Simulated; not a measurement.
**WF6: field gradients at two levels of theory**

Cell: a Materials Project structure (computed, not necessarily an observed phase), whose atoms a relaxation with PBE at fixed cell left in place.

Space group Pnma (No. 62); a = 9.3851, b = 8.5387, c = 4.9624 Å.

```
site  Wyckoff  site symmetry       x       y       z
   W       4c            .m.  0.3721  0.7500  0.5830
  F5       8d              1  0.7409  0.4034  0.5708
  F9       4c            .m.  0.9878  0.7500  0.2192
 F13       4c            .m.  0.7562  0.7500  0.6144
 F17       8d              1  0.9856  0.9027  0.7613
```

One atom of each set is listed.

First run. Computed with an electronic-structure code: DFT, PBE, plane waves and PAW, scalar-relativistic, 420 eV cutoff, Γ-centred 3×3×5 k-points, Fermi–Dirac smearing 0.01 eV.

```json
{"site": "W", "V_zz (10²¹ V/m²)": "0.75", "η": "0.86"}
{"site": "F5", "V_zz (10²¹ V/m²)": "4.68", "η": "0.02"}
{"site": "F9", "V_zz (10²¹ V/m²)": "4.76", "η": "0.03"}
{"site": "F13", "V_zz (10²¹ V/m²)": "4.85", "η": "0.06"}
{"site": "F17", "V_zz (10²¹ V/m²)": "4.69", "η": "0.03"}
```

Second run. The same atoms and settings, except that the functional is r2SCAN and the cutoff is 500 eV.

(1) Given the first result, estimate the second.

Results:

(1) 

| site | V_zz | η | change of V_zz |
| --- | --- | --- | --- |
| W | 0.79 | 0.83 | +0.04 |
| F5 | 5.09 | 0.02 | +0.41 |
| F9 | 5.18 | 0.03 | +0.42 |
| F13 | 5.25 | 0.06 | +0.40 |
| F17 | 5.09 | 0.03 | +0.40 |

The largest change of V_zz is on F9, from 4.76 to 5.18. In per cent, |V_zz| changes by +4 on W, +8 to +9 on F (all sites that start above 0.5).

Without spin–orbit coupling the gradients at and beside W can be off by some per cent, at some sites by more.
For the second run: The largest force is 0.5 eV/Å, so the atoms aren't at the calculated equilibrium and relaxing them would move these values.

Time and hardware: of two timed runs behind this (inputs of 28 atoms), the shorter needed 39 s of wall time and the longer 56 s, on 4 threads of Intel Xeon Platinum 8259CL (Skylake/Cascade Lake). Launch command: `dft run input.yaml --threads 4 --pin off --max-ram 8192MiB --backend cpu --events-out ev --progress --plain --runs-dir out`. The hosts were shared, and the program was a development build.
